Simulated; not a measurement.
LaAlGe: levels along high-symmetry lines

```
CELL_PARAMETERS angstrom
-2.16800 2.16800 7.41400
2.16800 -2.16800 7.41400
2.16800 2.16800 -7.41400
ATOMIC_POSITIONS crystal
La 0.75000 0.75000 0.00000
La 0.50000 0.00000 0.50000
Al 0.33230 0.33230 0.00000
Al 0.08230 0.58230 0.50000
Ge 0.16600 0.16600 0.00000
Ge 0.91600 0.41600 0.50000
```

Atoms are numbered in the order listed.

The conventional cell has a = 4.336 Å, b = 4.336 Å, c = 14.828 Å, α = 90.00°, β = 90.00°, γ = 90.00°. La (atom 1) is surrounded by 6 Ge at 3.28 to 3.31 Å and 6 Al at 3.30 Å. Al (atom 3) has 3 Ge at 2.47 to 2.50 Å as nearest neighbours. Around Ge (atom 5) lie 3 Al at 2.47 to 2.50 Å.

The cell is COD entry 4343609, as deposited and not checked against the literature; nothing was relaxed.

Spin–orbit coupling is left out, though it moves levels of the heavy atoms by tenths of an eV or more.

Theory: DFT, PBE, all-electron LAPW, scalar-relativistic.

Numerical set-up: a Γ-centred 7×7×9 k mesh, Fermi–Dirac smearing of 0.05 eV, basis error target 0.5 meV/atom, no spin polarisation; this mesh doesn't keep the crystal's whole symmetry, which leaves small spurious terms.

Points in fractions of the reciprocal vectors of this cell: Γ (0, 0, 0), X (0, 0, 0.5), P (0.25, 0.25, 0.25), N (0, 0.5, 0), M (0.5, 0.5, -0.5), S (0.271, 0.729, -0.271), S0 (-0.271, 0.271, 0.271). The path joins them by straight lines in the order Γ–X–P–N–Γ–M–S–S0–Γ; legs that retrace an earlier one aren't tabulated. Energies are in eV from the Fermi level.

**Question.** List the levels at M between -5 and 2 eV.

**Answer.** -4.51 (×2), -2.23 (×2), -1.45 (×2), -1.40 (×2), 1.10 (×2), 1.32 (×2), 1.89 (×2), 1.90 (×4).

**Question.** List the levels at S0 between -5 and 2 eV.

**Answer.** -4.20, -3.66, -2.77, -1.98, -1.57, -1.33, -0.10, 0.12, 0.67, 1.19, 1.61, 1.67, 1.73, 1.96.

**Question.** List the levels at N between -5 and 2 eV.

**Answer.** -4.50, -3.08, -2.78, -2.55, -1.38, -0.93, -0.36, 0.19, 0.43, 1.17, 1.40, 1.80, 1.81, 1.92.

**Question.** What is the band gap?

**Answer.** None at this level of theory (metallic, semimetallic, or a small gap that the functional closes).

Timing: the run behind this (6 atoms in its input) took 3.3 min (wall time) on 2 threads (processor not recorded). The program was a development build.
